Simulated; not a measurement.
Crystal: In2Au.

```
Au In
1.0
     0.00000    3.25100    3.25100
     3.25100    0.00000    3.25100
     3.25100    3.25100    0.00000
Au In
1 2
Cartesian
  0.0000 0.0000 0.0000
  4.8765 4.8765 4.8765
  1.6255 1.6255 1.6255
```

Base run:

| Item | Value |
| --- | --- |
| Program | unnamed code |
| Functional | r2SCAN |
| Potentials or basis | all-electron LAPW, scalar-relativistic |
| Cutoff | 240 eV |
| Density cutoff | 960 eV |
| Basis error allowed | 0.002 eV/atom |
| k mesh | 7 × 7 × 7 |
| Occupations | fermi-dirac, width 0.05 eV |
| Spin | no spin polarisation |

Its results: pressure 2.5 GPa.

Task: The run is repeated on the same cell with these changes: functional from r2SCAN to LDA. What comes out?

Result: Pressure -0.8 GPa.

Not every run made on this cell is shown here.

Wall-clock times with 3 atoms in the input: LDA band structure, 20 s; r2SCAN band structure, 23 s. They ran on 2 threads of Arm Neoverse V1. This isn't a like-for-like benchmark. The hosts were shared, and the program was a development build.
